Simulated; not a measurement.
The system is LaBi.

```
CELL_PARAMETERS angstrom
0.00000 3.28250 3.28250
3.28250 0.00000 3.28250
3.28250 3.28250 0.00000
ATOMIC_POSITIONS crystal
Bi 0.50000 0.50000 0.50000
La 0.00000 0.00000 0.00000
```

Base run:

| Property | Result |
| --- | --- |
| Program | unnamed code |
| Functional | PBEsol |
| Potentials or basis | all-electron LAPW, scalar-relativistic |
| Cutoff | 164 eV |
| Density cutoff | 656 eV |
| Basis error allowed | 0.001 eV/atom |
| k mesh | 7 × 7 × 7 |
| Occupations | fermi-dirac, width 0.05 eV |
| Spin | no spin polarisation |

Its results: pressure -0.1 GPa.

Question: The run is repeated on the same cell with these changes: potentials or basis from all-electron LAPW, scalar-relativistic to all-electron LAPW, non-relativistic. What comes out?

Answer: Pressure 3.3 GPa.

Caveats: relativity is left out, which matters for the heavier elements (some runs).

Not every run made on this cell is shown here.

Cost: of two timed runs behind this (PBEsol band structure; inputs of 2 atoms), the shorter took 5.8 s of wall time and the longer 12 s, on 2 threads of AMD EPYC 7R43 (Zen 3) or Arm Neoverse V2. The hosts were shared, and the program was a development build.
